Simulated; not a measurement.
## Li₂PdO₂: do energies and stresses tell the same story?

Level of theory: DFT PBE, scalar-relativistic, plane waves, PAW.

Plane waves to 420 eV, a k mesh through Γ of 12×12×12 on the computed 5-atom cell and Gaussian smearing (0.02 eV); no spin polarisation.

Relaxed cell: Immm, a = 3.026 Å, b = 3.790 Å, c = 9.267 Å, α = 90.00°, β = 90.00°, γ = 90.00°, 5 atoms in the primitive cell. Whether it is the stable form of this composition wasn't checked.

Energies at zero smearing and pressures from the stress tensor, at volumes with shape and atoms relaxed:
```tsv
V (Å³/atom)	E − E(first) (meV/atom)	P (GPa)
9.353	0.00	15.12
9.672	-25.22	10.36
9.991	-41.73	6.33
10.310	-50.83	2.90
10.629	-53.65	0.00
10.948	-51.14	-2.47
11.267	-44.16	-4.54
11.692	-29.11	-6.78
```

Check P = −dE/dV between neighbouring volumes, and get the bulk modulus from the pressures alone.

With 1 eV/Å³ = 160.2 GPa:
```tsv
middle V (Å³/atom)	−ΔE/ΔV (GPa)	mean P (GPa)
9.513	12.674	12.741
9.832	8.293	8.343
10.151	4.574	4.615
10.469	1.415	1.452
10.788	-1.258	-1.234
11.107	-3.508	-3.502
11.479	-5.672	-5.656
```

The two differ by 0.07 GPa at most. The mean of two end pressures misses the average over a step by about ΔV² P″/12, up to 0.07 GPa here; with that taken off 0.03 GPa remains, from the finite cutoff, the mesh or the relaxation's tolerance. Around V = 10.629 Å³/atom, the two neighbours give B = −V ΔP/ΔV = 10.629 × 5.37 / 0.638 = 89.5 GPa, against B0 = 88.4 GPa from the Birch–Murnaghan fit of the energies.

Wall-clock times with 5 atoms in the input, where recorded: PBE cell relaxation, 59 s; PBE fixed-volume relaxation (7 runs), 56 to 97 s each; PBE single point, 1.8 min. They ran on one thread (processor not recorded). Launch command: `dft run input.yaml --threads 1 --pin off --max-ram 2560MiB --backend cpu --events-out ev --progress --plain --runs-dir out`. The times give a sense of scale, and aren't a controlled comparison. The program was a development build.
